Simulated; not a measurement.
# BaSi$_{2}$: from λ and ω_log to T_c, calculated with an electronic-structure code

Space group P-3m1 (No. 164), 3 atoms in the cell of the first input below: a = 4.068 Å, b = 4.068 Å, c = 5.347 Å, α = 90.00°, β = 90.00°, γ = 120.00°.

The structure is a measured one, not always of the ambient phase, relaxed without spin–orbit coupling to zero pressure (pressure 0.0 GPa with this functional, without spin–orbit coupling). Functional: PBE.

Input:

```yaml
crystal:
  lattice:
    - [4.0679327614, 0.0, 0.0]
    - [-2.0339663807, 3.5229331122, 0.0]
    - [0.0, 0.0, 5.3466806162]
  atoms:
    - { symbol: Ba, position: [0.0, 0.0, 0.0] }
    - { symbol: Si, position: [0.3333333333, 0.6666666667, 0.4354279576] }
    - { symbol: Si, position: [0.6666666667, 0.3333333333, 0.5645720424] }
basis:
  ecutwfc: 420
  ecutrho_ratio: 4
kpoints:
  mp_grid: { grid: [10, 10, 6] }
hamiltonian:
  xc: pbe
scf:
  occupations: { method: methfessel_paxton, width: 0.2 }
output: {}
phonons:
  supercell: [2, 2, 2]
  qpath:
    path:
      - [[0.0, 0.0, 0.0], [0.5, 0.0, 0.0], [0.33333333, 0.33333333, 0.0], [0.0, 0.0, 0.0], [0.0, 0.0, 0.5], [0.5, 0.0, 0.5], [0.33333333, 0.33333333, 0.5], [0.0, 0.0, 0.5]]
      - [[0.5, 0.0, 0.5], [0.5, 0.0, 0.0]]
      - [[0.33333333, 0.33333333, 0.5], [0.33333333, 0.33333333, 0.0]]
    npoints: 6
  electrical_resistivity: { mesh: [20, 20, 12], temperatures: [50, 100, 200, 300, 500] }
  superconductivity: { mesh: [20, 20, 12], eliashberg_equations: false }
```

```bash
dft run input.yaml --threads 8 --pin off --max-ram 15360MiB --backend cpu --events-out ev --progress --plain --runs-dir out
```

Time: 4.1 min on 8 threads of Arm Neoverse V1 (shared host), peak memory 3.5 GiB.

On the finest mesh λ = 0.3458, ω_log = 20.151 meV, N(E_F) = 0.452 states per eV, spin and cell. λ by mesh: 20×20×12 0.346, 10×10×6 0.334, 5×5×3 0.324.

Question: What T_c does McMillan's formula in the Allen–Dynes form give for μ* = 0.10?

Answer: T_c = (ω_log/1.2) exp[−1.04(1+λ)/(λ − μ*(1+0.62λ))] = (233.84 K/1.2) × exp(−1.3996/0.2244) = 0.38 K. λ still moved by 3 % between the two finest meshes, so T_c isn't settled to the digits shown. By mesh, finest first, the same formula gives 0.38, 0.29, 0.23 K.

| μ* | McMillan (K) | Allen–Dynes with strong-coupling factors (K) |
| --- | --- | --- |
| 0.08 | 0.70 | 0.71 |
| 0.10 | 0.38 | 0.39 |
| 0.12 | 0.18 | 0.18 |
| 0.13 | 0.11 | 0.11 |
| 0.14 | 0.07 | 0.07 |
| 0.16 | 0.02 | 0.02 |
| 0.20 | 0.00 | 0.00 |

Caveats: no spin-orbit coupling, which matters for these elements; small supercell, couplings not converged in it; with so small a supercell and a typed μ*, T_c can miss a measured one by a factor of two or more; λ is not converged in the mesh, and T_c depends on it steeply.

The calculation places trigonal BaSi$_{2}$ in the weak-coupling regime, where λ only modestly exceeds the Coulomb repulsion. T_c is therefore exponentially sensitive to μ*, falling from 0.70 to 0.02 K between μ* = 0.08 and 0.16, while the strong-coupling factors hardly matter. In a Zintl picture, Ba donates its valence electrons to a buckled, three-bonded Si network that would be closed-shell in the ideal limit. Metallicity then comes from overlap of Si p-derived bands with Ba d states, which probably keeps N(E_F), and with it λ, modest.

This layered phase is, however, known to superconduct at several kelvin, roughly an order of magnitude above the result here. The choice of μ* cannot account for that, since even the lowest value in the table leaves T_c below 1 K. The more likely cause is an underestimated λ, with the small supercell poorly describing the soft Si buckling modes and their coupling. The numbers thus support phonon-mediated pairing in principle, but not the conclusion that this phase is a sub-kelvin superconductor.
